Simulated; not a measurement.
The system is HgS.

```
Hg S
1.0
     0.00000    2.92585    2.92585
     2.92585    0.00000    2.92585
     2.92585    2.92585    0.00000
Hg S
1 1
Direct
  0.00000 0.00000 0.00000
  0.75000 0.75000 0.75000
```

Measurements of this composition are mostly on another form, of space group No. 152.

* Program: an electronic-structure code
* Task: relaxation of cell and atoms
* Functional: revPBE
* Dispersion: D3(BJ)
* Potentials or basis: all-electron LAPW, scalar-relativistic
* Basis error allowed: 0.001 eV/atom
* k mesh: 8 × 8 × 8
* Occupations: fermi-dirac, width 0.05 eV
* Spin: no spin polarisation

At the start: volume 25.05 Å³/atom.

Problem. How do energy, volume and symmetry change on relaxing?

Solution. Over 3 steps the energy falls by 2.5 meV/atom and the volume is 25.62 Å³/atom (+2.3 %); space group F-43m (No. 216, to 0.05 Å).

The path:
| step | energy change (eV) | largest force (eV/Å) | volume (Å³) |
| --- | --- | --- | --- |
| 1 | 0.0000 | 0.0000 | 50.09 |
| 2 | -0.0050 | 0.0000 | 51.25 |
| 3 | -0.0050 | 0.0000 | 51.25 |

Final structure:
```xyz
2
Lattice="0.0000 2.9482 2.9482 2.9482 0.0000 2.9482 2.9482 2.9482 0.0000" Properties=species:S:1:pos:R:3 pbc="T T T"
Hg    0.0000    0.0000    0.0000
S     4.4223    4.4223    4.4223
```

The revPBE+D3(BJ) cell relaxation behind this (2 atoms in its input) took 56 s of wall time on one thread of Intel Xeon at 2.5 GHz (Skylake/Cascade Lake), with a peak memory of 0.34 GiB. Launch command: `dft run input.yaml --threads 1 --pin off --max-ram 3072MiB --backend cpu --events-out ev --progress --plain --runs-dir out`. The host was shared with other jobs. The program was a development build.
